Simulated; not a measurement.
# NbIr: how well frozen cores do

The same cell of NbIr is computed with full-potential LAPW, frozen-core PAW and datasets made for this crystal, to set the results side by side.

Program: an electronic-structure code. Level of theory: DFT PBE, scalar-relativistic. These are calculated values, not measurements.

### 1 The structure to begin with

Symmetry: P4/mmm, No. 123, tetragonal system. The conventional cell has a = 2.848 Å, b = 2.848 Å, c = 3.863 Å, α = 90.00°, β = 90.00°, γ = 90.00°. Around Nb (site symmetry 4/mmm) lie 8 Ir at 2.79 Å and 4 Nb at 2.85 Å. Ir (site symmetry 4/mmm) has 8 Nb at 2.79 Å and 4 Ir at 2.85 Å as nearest neighbours.

Coordinates:

```cif
data_structure
_symmetry_space_group_name_H-M 'P 1'
_symmetry_Int_Tables_number 1
_cell_length_a 2.8480
_cell_length_b 2.8480
_cell_length_c 3.8630
_cell_angle_alpha 90.000
_cell_angle_beta 90.000
_cell_angle_gamma 90.000
_cell_volume 31.33
loop_
_atom_site_label
_atom_site_type_symbol
_atom_site_fract_x
_atom_site_fract_y
_atom_site_fract_z
_atom_site_occupancy
Nb1 Nb 0.50000 0.50000 0.50000 1
Ir1 Ir 0.00000 0.00000 0.00000 1
```

The geometry is a database entry used as it stands. It may stem from high pressure or temperature, or be incomplete, so it serves as a test cell.

Atoms are numbered in the order of the input: Nb1, Ir2.

### 2 Full-potential LAPW

input.yaml

```yaml
crystal:
  lattice:
    - [2.848, 0.0, 0.0]
    - [0.0, 2.848, 0.0]
    - [0.0, 0.0, 3.863]
  atoms:
    - { symbol: Nb, position: [0.5, 0.5, 0.5] }
    - { symbol: Ir, position: [0.0, 0.0, 0.0] }
kpoints:
  mp_grid: { grid: [14, 14, 11] }
  band_path:
    path:
      - [0.0, 0.0, 0.0]
      - [0.0, 0.5, 0.0]
      - [0.5, 0.5, 0.0]
      - [0.0, 0.0, 0.0]
      - [0.0, 0.0, 0.5]
      - [0.0, 0.5, 0.5]
      - [0.5, 0.5, 0.5]
      - [0.0, 0.0, 0.5]
      - [0.0, 0.5, 0.0]
    npoints: 14
scf:
  occupations: { method: fermi_dirac, width: 0.08 }
hamiltonian:
  xc: pbe
  pseudopotentials: { kind: all_electron, lapw: { basis_error: 0.00025 } }
output:
  forces: true
  stress: true
  eigenvalues: true
  fatbands: true
  populations: true
  dos: { projected: true, de: 0.2, e_range: [-14, 8] }
```

Started as:

```
dft run input.yaml --threads 1 --pin off --max-ram 2048MiB --backend cpu --events-out ev --progress --plain --runs-dir out
```

Output:

```text
Nb: projections on atomic orbitals take those of the free atom 1s2 2s2 2p6 3s2 3p6 3d10 4s2 4p6 4d4 5s1, of charge +0.00 (hamiltonian.pseudopotentials.projection_atoms)
Ir: projections on atomic orbitals take those of the free atom 1s2 2s2 2p6 3s2 3p6 3d10 4s2 4p6 4d10 4f14 5s2 5p6 5d7 6s2, of charge +0.00 (hamiltonian.pseudopotentials.projection_atoms)
LAPW: plane waves up to 8.740 Å⁻¹, error target 2.5e-4 eV per atom; small_component_spin mean_spin; Nb in spheres of 1.366 Å, 31 of its electrons in bands, Dirac shells []; Ir in spheres of 1.424 Å, 41 of its electrons in bands, Dirac shells []
Engine: dft
Pseudopotentials: kind: all_electron
Pseudopotential: Nb, LAPW, valence charge 31, Koelling and Harmon's equation, gaussian nucleus
Pseudopotential: Ir, LAPW, valence charge 41, Koelling and Harmon's equation, gaussian nucleus
Functional definition: PBE
  parameter kappa = 0.804
  parameter beta = 0.06672455060314922
  exchange = pbe_x(kappa = kappa, mu = beta*pi^2/3)
  correlation = pbe_c(beta = beta)
Crystal: 2 atoms, lattice volume = 31.333 Å³
Basis set: ecut = 291.0082091058553 eV, 359 PW (Γ), exchange–correlation at level 2
Bands: 44, of which v1, the nominal top of the filled ones, is band 36 counted from 1 (35 counted from 0)
Symmetry: 16 space group operations
Space group: P4/mmm (ITA 123), of the structure as read, at distance tolerance 3.2e-5 Å
k-points: 216 of 2156
Non-local potential: Nb, projectors of the file, none
Non-local potential: Ir, projectors of the file, none
Initial density: superposition of atomic densities (chi_scale 0.1, normalization cell, long waves kept (reshape's long-wave potential 0.00 eV rms))
Initial wavefunctions: plane waves of lowest kinetic energy (no species holds an atomic orbital)
Functional: x = pbe(κ = 0.804, μ = 0.2195149727645171), c = pbe(β = 0.06672455060314922)
iter 1 solved again at ethr=4.54e-3 eV; its pass at ethr=1.00e-1 eV (dr2=3.27e0 eV) is discarded
SCF iter   1: F=—  HF=-588974.060594 eV  |F-HF|=—  |Δ(HF+E_count)|=         —  Δρ=7.33e-2  dr2=3.27e0  ethr=4.54e-3  ⟨swp⟩=2.0  Hψ=57240  notcnv=0
preconditioner: auto → Kerker (q_TF=auto, 3.134 Å⁻¹)  [metal: Δε(μ)=0.004 eV  Ē_g=10.599 eV  σ=0.080 eV  W_gap=0.01  n_scr=18 (ndim 8)  ℏωp=24.8 eV  f_vac=0.000  D(μ)=1.36/eV (n_scr^D=14)]
iter 2 solved again at ethr=3.34e-4 eV; its pass at ethr=4.54e-3 eV (dr2=2.40e-1 eV) is discarded
SCF iter   2: F=—  HF=-588973.008625 eV  |F-HF|=—  |Δ(HF+E_count)|=    1.05e0  Δρ=2.50e-2  dr2=2.40e-1  ethr=3.34e-4  ⟨swp⟩=2.0  Hψ=45880  notcnv=0
SCF iter   3: F=—  HF=-588972.897934 eV  |F-HF|=—  |Δ(HF+E_count)|=   1.11e-1  Δρ=3.14e-2  dr2=6.37e-1  ethr=3.34e-4  ⟨swp⟩=2.0  Hψ=28269  notcnv=0
SCF iter   4: F=—  HF=-588972.793850 eV  |F-HF|=—  |Δ(HF+E_count)|=   1.04e-1  Δρ=1.69e-2  dr2=1.74e-1  ethr=3.34e-4  ⟨swp⟩=2.0  Hψ=25044  notcnv=0
SCF iter   5: F=—  HF=-588972.774258 eV  |F-HF|=—  |Δ(HF+E_count)|=         —  Δρ=5.22e-3  dr2=1.63e-2  ethr=2.42e-4  ⟨swp⟩=2.0  Hψ=25100  notcnv=0
the basis was enlarged: its passes take 1.2 MiB over the memory plan, 1 of 1 planned eigensolver slots
SCF iter   6: F=—  HF=-588972.772599 eV  |F-HF|=—  |Δ(HF+E_count)|=   1.66e-3  Δρ=1.87e-3  dr2=1.99e-3  ethr=2.26e-5  ⟨swp⟩=2.0  Hψ=27946  notcnv=0
SCF iter   7: F=—  HF=-588972.772594 eV  |F-HF|=—  |Δ(HF+E_count)|=   5.35e-6  Δρ=1.03e-3  dr2=7.65e-4  ethr=2.77e-6  ⟨swp⟩=2.0  Hψ=27946  notcnv=0
SCF iter   8: F=—  HF=-588972.772471 eV  |F-HF|=—  |Δ(HF+E_count)|=   1.23e-4  Δρ=3.73e-4  dr2=7.57e-5  ethr=1.06e-6  ⟨swp⟩=2.0  Hψ=27946  notcnv=0
SCF iter   9: F=—  HF=-588972.772465 eV  |F-HF|=—  |Δ(HF+E_count)|=   5.67e-6  Δρ=8.99e-5  dr2=5.96e-6  ethr=1.05e-7  ⟨swp⟩=2.0  Hψ=27946  notcnv=0
SCF iter  10: F=—  HF=-588972.772464 eV  |F-HF|=—  |Δ(HF+E_count)|=   8.90e-7  Δρ=4.56e-5  dr2=1.01e-6  ethr=8.28e-9  ⟨swp⟩=2.0  Hψ=27946  notcnv=0
SCF iter  11: F=—  HF=-588972.772464 eV  |F-HF|=—  |Δ(HF+E_count)|=   2.87e-7  Δρ=1.36e-5  dr2=1.07e-7  ethr=1.40e-9  ⟨swp⟩=2.0  Hψ=27946  notcnv=0
SCF iter  12: F=-588972.772464 eV  HF=-588972.772464 eV  |F-HF|=8.03e-9  |Δ(HF+E_count)|=   2.64e-8  Δρ=4.59e-6  dr2=1.04e-8  ethr=1.49e-10  ⟨swp⟩=2.0  Hψ=27946  notcnv=0
SCF 1 converged in 12 iterations: F = -588972.772464 eV  dr2 = 1.04e-8
NSCF: frozen V_eff on 113 k-points
SCF converged after 12 iterations
Free energy (F): -588972.772464 eV
Harris-Foulkes:  -588972.772464 eV  (|F-HF|=8.03e-9)
Internal energy: -588972.738842 eV  (E = F + TS)
E sigma→0 (E₀):  -588972.755653 eV
Entropy (-TS):   -0.033622 eV (-16.811 meV/atom)
Fermi energy:    25.891988 eV
--- Per-component energies (eV) ---
  E_band       = -7442.765724
  E_kinetic    = 656371.786045
  E_xc         = -12716.273210
  E_electrostatic = -1232628.251677  (all electrons and nuclei)
  E_smearing   = -0.033622  (= −TS)
  E_closure    = 0.000000  (closes the sum)
  E_atoms      = -588952.291334  (free atoms, spherical and without spin; not in F)
  Σ components = -588972.772464   (vs F -588972.772464, Δ=0.00e0)
  Basis errors (estimates in eV, not in F): energy 4.9e-5 per atom: plane waves 3.8e-5 (2.0e-5 summed), levels above the bands 1.7e-68, relativity 1.4e-8, radial functions 1.1e-5, core shells 8.9e-8; eigenvalues (radial functions only) 2.8e-7; not estimated: angular momenta, meshes, grids; target (lapw.basis_error) 2.5e-4; muffin-tin radii Nb 1.366 Å, Ir 1.424 Å
--- Forces (eV/Å), atoms counted from 1 ---
  atom   1  Nb     0.00000000     0.00000000     0.00000000
  atom   2  Ir     0.00000000     0.00000000     0.00000000
  max |Σ_I F_I| component: 5.42e-31 eV/Å
--- Stress (GPa, compression-positive) ---
        6.630877       0.000000       0.000000
        0.000000       6.630877       0.000000
        0.000000       0.000000       7.048794
  P = ⅓ Tr σ = 6.7702 GPa (67.702 kbar)
--- Band table (eV; the first three rows and the last of 216) ---
  k-point 0: bands = ["-409.2977", "-317.1914", "-317.1748", "-317.1748", "-258.8364", "-258.8245", "-258.8053", "-258.8053", "-258.7578", "-166.7771", "-166.7670", "-166.7657", "-166.7657", "-166.7462", "-66.1051", "-30.5009", "-30.4972", "-30.4972", "-30.4900", "-30.4538", "-30.4538", "-30.4423", "-28.9621", "-23.0169", "-22.8565", "-22.8565", "-5.0643", "-4.5225", "-4.5225", "17.3993", "19.9753", "20.3876", "23.6298", "23.6298", "24.9181", "25.6141", "27.3923", "29.7118", "30.3331", "30.3784", "30.3784", "37.4046", "37.4046", "38.9043"]
  k-point 1: bands = ["-409.2977", "-317.1914", "-317.1748", "-317.1748", "-258.8364", "-258.8245", "-258.8053", "-258.8053", "-258.7578", "-166.7771", "-166.7670", "-166.7657", "-166.7657", "-166.7462", "-66.1051", "-30.5009", "-30.4972", "-30.4972", "-30.4900", "-30.4538", "-30.4538", "-30.4423", "-28.9627", "-23.0156", "-22.8565", "-22.8565", "-5.0728", "-4.5231", "-4.5231", "17.5200", "20.0514", "20.4351", "23.6832", "23.6832", "24.8081", "25.6311", "27.2238", "29.3683", "30.1245", "30.1245", "30.2963", "37.7918", "37.7918", "39.1357"]
  k-point 2: bands = ["-409.2977", "-317.1914", "-317.1748", "-317.1748", "-258.8364", "-258.8245", "-258.8053", "-258.8053", "-258.7578", "-166.7771", "-166.7670", "-166.7657", "-166.7657", "-166.7462", "-66.1050", "-30.5009", "-30.4972", "-30.4972", "-30.4900", "-30.4538", "-30.4538", "-30.4423", "-28.9644", "-23.0122", "-22.8562", "-22.8562", "-5.0954", "-4.5249", "-4.5249", "17.8680", "20.2693", "20.5726", "23.8377", "23.8377", "24.5091", "25.6779", "26.6948", "28.5919", "29.5076", "29.5076", "30.1969", "38.8065", "38.8065", "39.7969"]
  k-point 215: bands = ["-409.2977", "-317.1914", "-317.1748", "-317.1748", "-258.8364", "-258.8245", "-258.8053", "-258.8053", "-258.7578", "-166.7771", "-166.7670", "-166.7657", "-166.7657", "-166.7462", "-66.0825", "-30.5000", "-30.5000", "-30.4997", "-30.4880", "-30.4533", "-30.4533", "-30.4434", "-28.7376", "-23.0850", "-23.0850", "-22.9679", "-5.3757", "-5.3757", "-4.9192", "21.2052", "22.1332", "22.3265", "22.3265", "23.8854", "23.8854", "24.7187", "27.3265", "28.4305", "31.8470", "32.6468", "35.9210", "35.9210", "36.9714", "36.9714"]
--- Löwdin populations: 2 sites ---
  site symbol       q [e]
     0     Nb     41.0579
     1     Ir     76.7234
  spilling = 0.001853 (of n_electrons = 118.000000)
```

Wall time 2.4 min (1 thread of Intel Xeon Platinum 8488C (Sapphire Rapids), shared host); peak memory 1.1 GiB.

In short: pressure 6.77 GPa; no gap.

At the corners of the path (eV, zero at the Fermi level):

```tsv
point	band 33	band 34	band 35	band 36	band 37	band 38	band 39
Γ	-2.26	-2.26	-0.97	-0.28	1.50	3.82	4.44
X	-3.25	-1.85	-1.79	-1.58	-1.02	1.16	2.67
M	-5.33	1.43	2.08	2.90	2.90	4.28	4.30
Γ	-2.26	-2.26	-0.97	-0.28	1.50	3.82	4.44
Z	-2.52	-1.99	-1.33	-1.33	-0.05	0.94	1.78
R	-2.60	-2.36	-0.47	0.51	1.27	1.66	3.56
A	-3.45	-2.15	-2.15	-1.31	1.43	2.49	5.96
Z	-2.52	-1.99	-1.33	-1.33	-0.05	0.94	1.78
X	-3.25	-1.85	-1.79	-1.58	-1.02	1.16	2.67
```

States per cell, counted by energy window (eV from the Fermi level, on a grid of 0.20 eV):

```tsv
from	to	total	Ir 5d	Nb 4d
-9	-8	0.02	0.00	0.00
-8	-7	0.13	0.00	0.00
-7	-6	0.40	0.06	0.06
-6	-5	1.37	0.53	0.43
-5	-4	2.77	1.70	0.77
-4	-3	2.17	1.53	0.51
-3	-2	2.58	1.83	0.56
-2	-1	2.19	1.32	0.65
-1	0	2.23	0.85	1.13
0	1	1.27	0.33	0.79
1	2	1.74	0.55	1.08
2	3	1.93	0.50	1.23
3	4	1.65	0.31	1.15
4	5	1.29	0.24	0.86
```

### 3 Frozen-core PAW

input.yaml: that of step 2 with these lines changed.

```diff
@@ -26,3 +26,3 @@
   xc: pbe
-  pseudopotentials: { kind: all_electron, lapw: { basis_error: 0.00025 } }
+  pseudopotentials: { kind: paw }
 output:
@@ -31,4 +31,9 @@
   eigenvalues: true
-  fatbands: true
+  efg: { contact_densities: true }
   populations: true
+  bader: true
   dos: { projected: true, de: 0.2, e_range: [-14, 8] }
+  write_density: true
+  write_potential: true
+  elf: true
+  volumetric_format: npy
```

Started as:

```
dft run input.yaml --threads 1 --pin off --max-ram 2048MiB --backend cpu --events-out ev --progress --plain --runs-dir out
```

Output (excerpt; [...] marks lines left out):

```text
Nb, Ir: output.efg is read without spin–orbit coupling, which moves field gradients at and beside such atoms by some per cent and up to a factor of two; PAW files take it under magnetization.noncollinear and magnetization.spin_orbit
[...]
Pseudopotentials: kind: paw
Pseudopotential: Nb, paw, valence charge 13, recommended cutoff 420 eV (normal)
Pseudopotential: Ir, paw, valence charge 17, recommended cutoff 420 eV (normal)
[... 1 set-up line as earlier in the session ...]
[...]
Crystal: 2 atoms, lattice volume = 31.333 Å³
Basis set: ecut = 420 eV, 625 PW (Γ), exchange–correlation on 40×40×54 points (8 copies of the dense FFT grid, shifted against one another)
Bands: 19, of which v1, the nominal top of the filled ones, is band 15 counted from 1 (14 counted from 0)
[... 2 set-up lines as earlier in the session ...]
k-points: 216 of 2156
[...]
  atom   1  Nb V_zz =    -1.060471   η = 0.0000   by run symmetry: allowed
            electrostatic potential = -6150.441373 V   contact ρ = 540924.844448 e/Å³
  atom   2  Ir V_zz =    +6.210075   η = 0.0000   by run symmetry: allowed
            electrostatic potential = -15792.989906 V   contact ρ = 11166222.728576 e/Å³
--- Band table (eV; the first three rows and the last of 216) ---
  k-point 0: bands = ["-70.1203", "-32.9878", "-27.0403", "-26.8776", "-26.8776", "-9.0913", "-8.5491", "-8.5491", "13.3711", "15.9486", "16.3609", "19.6020", "19.6020", "20.8907", "21.5886", "23.3651", "25.6870", "26.3062", "26.3522"]
[...]
--- Löwdin populations: 2 sites ---
  site symbol       q [e]
     0     Nb     13.0675
     1     Ir     16.6979
  spilling = 0.007822 (of n_electrons = 30.000000)
--- Bader charges: 2 sites ---
  site symbol  charge [e]  shift [e]
     0     Nb      1.1300     0.0006
     1     Ir     -1.1300     0.0006
  estimated error of the sums over rays = 5.5e-4 e
```

Run time: 17 s. Hardware: 1 thread of Intel Xeon Platinum 8488C (Sapphire Rapids), shared host; peak memory 0.52 GiB.

Result: pressure 6.78 GPa; no gap; Vzz Nb1 -1.06 (η = 0.00), Ir2 6.21 (η = 0.00) (10²¹ V/m²).

```tsv
atom	Bader charge (e)	basin volume (Å³)
Nb1	+1.13	12.74
Ir2	-1.13	18.59
```

Density in a lattice plane of the grid's cell (edges 2.85 and 3.86 Å, at 0.000 of the third edge), which holds Ir.

Ten even steps from ' ' (0.19 e/Å³) to '@' (8.99 e/Å³):
```
@@@@%%**==..              ..==**%%@@
%%%%**++::..              ..::++**%%
++++==::..                  ..::==++
::::....                      ....::
                                    
                                    
                                    
                                    
                                    
                                    
                                    
                                    
                                    
                                    
                                    
::::....                      ....::
++++==::..                  ..::==++
%%%%**++::..              ..::++**%%
@@@@%%**==..              ..==**%%@@
@@@@@@##==::              ::==##@@@@
```
Columns run along the first of these edges and rows up along the second, over one cell in 18 and 20 even steps from the bottom left corner. Atoms in the plane (fractional): Ir at (0.00, 0.00).

ELF in the same plane.

Ten even steps from ' ' (0.26) to '@' (0.67):
```
==**%%@@##--    ..::..    --##@@%%**
@@@@@@@@**::    ::::::    ::**@@@@@@
@@@@%%**==..  ..::--::..  ..==**%%@@
++++==--......::------::......--==++
..........::::----------::::........
    ..::::----::::::::::----::::..  
..::::::--::::::......::::::--::::::
::::::::::......      ......::::::::
::::::....                  ....::::
::::....                      ....::
::::::....                  ....::::
::::::::::......      ......::::::::
..::::::--::::::......::::::--::::::
    ..::::----::::::::::----::::..  
..........::::----------::::........
++++==--......::------::......--==++
@@@@%%**==..  ..::--::..  ..==**%%@@
@@@@@@@@**::    ::::::    ::**@@@@@@
==**%%@@##--    ..::..    --##@@%%**
  --##@@##==    ..::..    ==##@@##--
```
Columns run along the first of these edges and rows up along the second, over one cell in 18 and 20 even steps from the bottom left corner. Atoms in the plane (fractional): Ir at (0.00, 0.00).

Both are smooth fields of the valence electrons: close to the nuclei they are not physical.

### 4 Datasets made for this crystal

input.yaml: that of step 3 with these lines changed.

```diff
@@ -21,3 +21,3 @@
       - [0.0, 0.5, 0.0]
-    npoints: 14
+    npoints: 8
 scf:
@@ -26,3 +26,3 @@
   xc: pbe
-  pseudopotentials: { kind: paw }
+  pseudopotentials: { kind: all_electron, datasets: crystal }
 output:
@@ -32,8 +32 @@
   efg: { contact_densities: true }
-  populations: true
-  bader: true
-  dos: { projected: true, de: 0.2, e_range: [-14, 8] }
-  write_density: true
-  write_potential: true
-  elf: true
-  volumetric_format: npy
```

Started as:

```
dft run input.yaml --threads 1 --pin off --max-ram 2048MiB --backend cpu --events-out ev --progress --plain --runs-dir out
```

Output (excerpt; [...] marks lines left out):

```text
[...]
band count auto-derived: 21 (N_el = 30.0; filled up to band 15; 19 by the electrons, moments and atoms)
Nb, Ir: output.efg is read without spin–orbit coupling, which moves field gradients at and beside such atoms by some per cent and up to a factor of two; PAW files take it under magnetization.noncollinear and magnetization.spin_orbit
[...]
[... 1 set-up line as earlier in the session ...]
Pseudopotential: Nb, paw, valence charge 13, recommended cutoff 260 eV (normal), Koelling and Harmon's equation, gaussian nucleus
Pseudopotential: Ir, paw, valence charge 17, recommended cutoff 260 eV (normal), Koelling and Harmon's equation, gaussian nucleus
[... 1 set-up line as earlier in the session ...]
[...]
Crystal: 2 atoms, lattice volume = 31.333 Å³
Basis set: ecut = 260 eV, 311 PW (Γ), exchange–correlation on 30×30×48 points (8 copies of the dense FFT grid, shifted against one another)
[...]
  atom   1  Nb     0.00000000     0.00000000     0.00000000
  atom   2  Ir    -0.00000000     0.00000000     0.00000000
[...]
--- Stress (GPa, compression-positive) ---
        6.632537       0.000000       0.000000
        0.000000       6.632537       0.000000
        0.000000       0.000000       7.050854
  P = ⅓ Tr σ = 6.7720 GPa (67.720 kbar)
--- PAW observables at the nuclei: V_zz in 10²¹ V/m², potentials from the cell's mean, atoms counted from 1 ---
  atom   1  Nb V_zz =    -1.060339   η = 0.0000   by run symmetry: allowed
            electrostatic potential = -6150.503715 V   contact ρ = 540984.758792 e/Å³
  atom   2  Ir V_zz =    +6.196618   η = 0.0000   by run symmetry: allowed
            electrostatic potential = -15792.945237 V   contact ρ = 11160039.217403 e/Å³
--- Band table (eV; the first three rows and the last of 216) ---
  k-point 0: bands = ["-66.1052", "-28.9621", "-23.0169", "-22.8567", "-22.8567", "-5.0643", "-4.5225", "-4.5225", "17.3993", "19.9752", "20.3875", "23.6298", "23.6298", "24.9181", "25.6141", "27.3923", "29.7119", "30.3330", "30.3784"]
[...]
```

Run time: 32 s. Hardware: 1 thread of Intel Xeon Platinum 8488C (Sapphire Rapids), shared host; peak memory 0.81 GiB.

Result: pressure 6.77 GPa; no gap; Vzz Nb1 -1.06 (η = 0.00), Ir2 6.20 (η = 0.00) (10²¹ V/m²).

```tsv
atom	contact density (e/Å³)
Nb1	540984.8
Ir2	1.116004e+07
```

### 5 Comparison

| method | pressure (GPa) | Vzz Nb1 (10²¹ V/m²) | Vzz Ir2 (10²¹ V/m²) | SCF cycles, all passes |
| --- | --- | --- | --- | --- |
| LAPW | 6.77 | – | – | 12 |
| PAW | 6.78 | -1.06 | 6.21 | 6 |
| crystal datasets | 6.77 | -1.06 | 6.20 | 10 |

### 6 Outcome

```
           quantity                                           value
           pressure  LAPW 6.77, PAW 6.78, crystal datasets 6.77 GPa
         gap (LAPW)                                            none
Bader charges (PAW)                          Nb1 +1.13, Ir2 -1.13 e
```

What this shows: At this geometry the cell is under compression of 6.8 GPa, so it would expand if let go. Bands cross the Fermi level: the crystal is a metal at this level. Nb 4d carries the largest share, 62 %, of the projected states within 0.3 eV of the Fermi level. The projection holds only the free atom's occupied shells (Nb 5s, Nb 4d, Ir 6s, Ir 5d in this range). The field gradient at Ir2, the largest by crystal datasets, is 6.21 by PAW and 6.20 by crystal datasets (10²¹ V/m²), within 5 %. Spin–orbit coupling is left out, which moves gradients at and beside heavy atoms by some per cent and at worst by a factor of two. PAW lies less than 0.01 GPa from LAPW in pressure. LAPW took about 8 times as long as PAW (2.4 min against 17 s, on a shared host and with the outputs that each input asks for). Spin-orbit coupling is left out, though the cell holds Ir; in elements this heavy it can shift bands and gaps by tenths of an eV.
